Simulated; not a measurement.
## FePSe3: single point with PBEsol

Crystal: FePSe3.

```
Se Fe P
1.0
     3.08310    1.78003    6.34607
    -3.08310    1.78003    6.34607
     0.00000   -3.56005    6.34607
Se Fe P
6 2 2
Cartesian
  1.1337 -2.0256 10.9455
  1.1873 1.9946 10.9455
  -2.3211 0.0309 10.9455
  -1.1337 2.0256 8.0927
  -1.1873 -1.9946 8.0927
  2.3211 -0.0309 8.0927
  0.0000 0.0000 15.9063
  0.0000 0.0000 3.1319
  0.0000 0.0000 10.6047
  0.0000 0.0000 8.4335
```

The cell is a database's computed one.

```json
{
 "Program": "unnamed code",
 "Task": "single point",
 "Functional": "PBEsol",
 "Potentials or basis": "built-in PAW",
 "Cutoff": "420 eV (not typed: the program's choice for these potentials)",
 "k mesh": "5 × 5 × 5",
 "Occupations": "fermi-dirac, width 0.05 eV",
 "Spin": "collinear spin, ferromagnetic start",
 "Starting moments": "[0.0, 0.0, 0.0, 0.0, 0.0, 0.0, 4.5, 4.5, 0.0, 0.0] μB",
 "Fixed moment": "9 μB"
}
```

```
Pressure        : 7.0 GPa
Largest force   : 1.769 eV/Å
Net moment      : 9.00 μB per cell
Absolute moment : 9.01 μB per cell
Site moments    : Se +0.18; Fe +3.12; P +0.09 μB
```

Forces on the atoms (eV/Å):
```
Se  -0.503  0.888  1.444
Se  -0.518 -0.880  1.444
Se   1.021 -0.009  1.444
Se   0.503 -0.888 -1.444
Se   0.518  0.880 -1.444
Se  -1.021  0.009 -1.444
Fe   0.000  0.000  0.117
Fe   0.000  0.000 -0.117
P    0.000  0.000  0.732
P    0.000  0.000 -0.732
```

Stress tensor (GPa, compression positive):
```
 5.33  0.00  0.00
 0.00  5.33  0.00
 0.00  0.00 10.24
```

It took 37 s on 4 threads of Arm Neoverse V1, with other jobs on the host, peak memory 1.2 GiB.

Caveat: the total moment is fixed, so each spin has its own Fermi level; only a ferromagnetic start was run, and an antiferromagnetic order may lie lower in energy; the PAW data sets come from PBE, with cores solved anew for the run's functional, which leaves a small shift of forces and pressure; forces of over 1 eV/Å show positions far from the minimum, so gaps and moduli don't describe the material at rest; the thresholds are loose for stress.
